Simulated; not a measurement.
**17O NMR of the central transition in TeH2O4**

Cell: a computed structure from the Materials Project (it need not be an observed phase).

Space group Pc (No. 7); a = 5.9490, b = 4.9704, c = 5.2657 Å, β = 112.28°.

| site | Wyckoff | site symmetry | x | y | z |
| --- | --- | --- | --- | --- | --- |
| Te | 2a | 1 | 0.0020 | 0.2505 | 0.4749 |
| H3 | 2a | 1 | 0.6208 | 0.0733 | 0.4949 |
| H4 | 2a | 1 | 0.3808 | 0.5145 | 0.2481 |
| O7 | 2a | 1 | 0.6693 | 0.1188 | 0.3394 |
| O8 | 2a | 1 | 0.3321 | 0.6161 | 0.0736 |
| O11 | 2a | 1 | 0.1120 | 0.9377 | 0.3257 |
| O12 | 2a | 1 | 0.8949 | 0.4320 | 0.1211 |

One atom of each set is listed.

Level of theory: DFT, r2SCAN, plane waves and PAW, scalar-relativistic, 500 eV cutoff, Γ-centred 4×5×5 k-points, Fermi–Dirac smearing 0.02 eV.

17O has I = 5/2 and Q = -25.58 mb (Pyykkö 2018); at 7.05 T its Larmor frequency is ν₀ = 40.7 MHz. Only the quadrupole interaction is simulated: positions count from each site's isotropic chemical shift, and J coupling is left out, as are shift anisotropy and dipolar coupling, which fast spinning averages.

Problem. Give C_Q, η, the quadrupolar product P_Q = |C_Q|(1 + η²/3)^½, the second-order isotropic shift and the breadth of the pattern (fast magic-angle spinning) for each O site.

Solution. 

```json
{"site": "O7", "first shell": "1 H at 0.99 Å, 1 Te at 1.95 Å; also 1 H at 1.97 Å", "C_Q (MHz)": "9.23", "η": "0.75", "P_Q (MHz)": "10.1", "δ_QIS (ppm)": "-366", "breadth (kHz)": "34.0"}
{"site": "O8", "first shell": "1 H at 0.99 Å, 1 Te at 1.95 Å; also 1 H at 1.95 Å", "C_Q (MHz)": "9.19", "η": "0.73", "P_Q (MHz)": "9.98", "δ_QIS (ppm)": "-360", "breadth (kHz)": "33.6"}
{"site": "O11", "first shell": "2 Te at 1.95–1.96 Å, angle 136°", "C_Q (MHz)": "-9.71", "η": "0.62", "P_Q (MHz)": "10.3", "δ_QIS (ppm)": "-385", "breadth (kHz)": "36.3"}
{"site": "O12", "first shell": "2 Te at 1.95–1.96 Å, angle 135°", "C_Q (MHz)": "-9.62", "η": "0.61", "P_Q (MHz)": "10.2", "δ_QIS (ppm)": "-377", "breadth (kHz)": "35.5"}
```

δ_QIS = −(ν_Q²/30ν₀²)[I(I+1) − 3/4](1 + η²/3) × 10⁶ ppm with ν_Q = 3|C_Q|/[2I(2I−1)]; it falls as 1/B₀² in ppm, and the breadth as 1/B₀ in kHz.

The broadest static pattern spans 113 kHz. The table holds for spinning faster than that; slower spinning leaves sidebands.

At O11 and O12 V_zz runs parallel to the line that joins its two neighbours (within 1°) in each case. At O8 V_zz stands upright on the plane of its two bonds (within 4°).

At this cell the r2SCAN pressure is -6 GPa, so with r2SCAN the cell would shrink if it were relaxed. The entry's cell may itself be off. The largest force is 0.6 eV/Å, so the atoms aren't at the calculated equilibrium and relaxing them would move these values. Without spin–orbit coupling the gradients at and beside Te can be off by some per cent, at some sites by more.

The run behind this (14 atoms in its input) took 24 s of wall time on one thread of AMD EPYC 9R45 (Zen 5). The command was `dft run input.yaml --threads 1 --pin off --max-ram 2560MiB --backend cpu --events-out ev --progress --plain --runs-dir out`. The host was shared, so the time is rough. The program was a development build.
